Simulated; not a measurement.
Space group F-43m (No. 216). a = 5.598 Å, b = 5.598 Å, c = 5.598 Å, α = 90.00°, β = 90.00°, γ = 90.00°
| atom | site | symmetry | x | y | z |
| --- | --- | --- | --- | --- | --- |
| Si | 4a | -43m | 0.0000 | 0.0000 | 0.0000 |
| Ge | 4c | -43m | 0.2500 | 0.2500 | 0.2500 |

Equation of state of this SiGe structure (not necessarily the ground state), with shape and atoms relaxed at each volume where symmetry leaves them free. The calculation used DFT PBE, scalar-relativistic, plane waves, PAW.

Settings: cutoff 420 eV, Γ-centred mesh 8×8×8 on the computed 2-atom cell, Gaussian smearing of 0.02 eV; no spin polarisation.

```csv
V (Å³/atom),E − E(largest V) (meV/atom),P (GPa),gap on mesh (eV)
19.300,51.05,12.69,0.42
19.957,7.33,8.71,0.49
20.615,-21.28,5.32,0.55
21.273,-37.10,2.46,0.60
21.931,-42.06,0.03,0.64
22.589,-37.86,-2.02,0.68
23.247,-25.91,-3.75,0.59
24.124,0.00,-5.64,0.43
```

Q: Fit a third-order Birch–Murnaghan equation to E(V).

A: V0 = 21.94 Å³/atom, B0 = 74 GPa, B0' = 4.5.

Wall-clock times with 2 atoms in the input, where recorded: PBE single point (7 runs), 1.7 to 2.5 s each; PBE cell relaxation, 10 s. They ran on one thread of Arm Neoverse V1. The times give a sense of scale, and aren't a controlled comparison. The hosts were shared with other jobs. The program was a development build.
